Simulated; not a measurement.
AgRhO2: all-electron results

```
Ag Rh O
1.0
     1.55922    0.90021    6.33312
    -1.55922    0.90021    6.33312
     0.00000   -1.80043    6.33312
Ag Rh O
1 1 2
Cartesian
  0.0000 0.0000 0.0000
  0.0000 0.0000 9.4997
  0.0000 0.0000 16.8520
  0.0000 0.0000 2.1474
```

Atom numbers follow the list: Ag1, Rh2, O3, O4.

Structure from Materials Project entry mp-1018033 (possibly hypothetical), not relaxed further.

Methods: DFT, PBEsol, all-electron LAPW, scalar-relativistic; DFT, PBEsol, PAW with the program's default frozen-core files, scalar-relativistic.

For LAPW: a Γ-centred 9×9×9 k mesh, Fermi–Dirac smearing of 0.01 eV, basis error target 0.5 meV/atom, no spin polarisation. PAW takes a cutoff of 420 eV at this cell (files made with PBE, cores remade for this functional). The runs share mesh, smearing and spin set-up. Values come from LAPW unless marked.

* Stress xx, yy, zz (compression positive): -9.76, -9.76, -10.95 GPa
* Largest force: 0.353 eV/Å on O3
* Band gap: 0.35 eV (so small a gap may close at points that the mesh and path miss)
* Bader charges (from the PAW run): Ag1 +0.45, Rh2 +1.27, O3 -0.86 e
* Smallest direct gap on the path: 1.04 eV
* Volume per atom: 13.33 Å³

Question: Give the computed value. Pressure at this cell.

Answer: -10.16 GPa.

Question: Give the computed value. Löwdin charges (with 0.16 e of the cell spilling out of the atomic basis, so their sizes and signs hang on that basis).

Answer: Ag1 0.49, Rh2 1.00, O3 -0.67 e.

Of two timed runs behind this (inputs of 4 atoms), the shorter needed 35 s of wall time and the longer 2.7 min, on one thread of Arm Neoverse V2. Launch command: `dft run input.yaml --threads 1 --pin off --max-ram 4096MiB --backend cpu --events-out ev --progress --plain --runs-dir out`. The hosts were shared with other jobs. The program was a development build.
